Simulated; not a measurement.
## MnGa: enthalpy against pressure

MnGa, P4/mmm, a = 2.672 Å, c = 3.576 Å. The structure is a Materials Project entry; whether it is the stable form wasn't checked. The program: PBEsol, PAW, 420 eV, Γ-centred 16×16×12 mesh on 2 atoms, Gaussian smearing 0.10 eV; collinear spin, largest moment 2.4 μB. Cell and atoms are relaxed at each pressure, and no other structure is tried, so the rows at high pressure may lie past a change of phase. y is the enthalpy over the state at zero pressure; there V0 = 12.763 Å³/atom. The pressures are the targets, met within 0.03 GPa.

```
P (GPa) y (eV/atom)
   -1.0      -0.0799
    0.0       0.0000
    1.0       0.0794
    4.0            ?
   12.0       0.9227
   25.0       1.8623
```

Fit y = c1 P + c2 P² + c3 P³ to the other rows, say what c1 and c2 mean, and predict the missing value.

Least squares on the rows shown. y = 0.079648 P − 0.00025135 P² + 1.8043×10⁻⁶ P³. Since dH/dP = V, c1 is V0: 0.079648 eV/GPa × 160.2 = 12.760 Å³ against 12.763; c2 = −V0/(2B0) gives B0 = 158 GPa, where a Birch–Murnaghan fit to the volumes of the same runs (not shown) gives 149 GPa: a cubic over this range folds the higher terms into c2. At P = 4.0 the fit asked for gives 0.3147 eV/atom. The run gave 0.3146 eV/atom, so the fit is 0.0001 eV/atom too high, a small miss on the scale of the series.

Only parallel moments were tried here.

Time and hardware: 6 of the runs behind this (inputs of 2 atoms) took 93 s to 2.1 min of wall time each (median 1.7 min), on one thread (processor not recorded). For example: PBEsol cell relaxation, 2.1 min. The program was a development build.
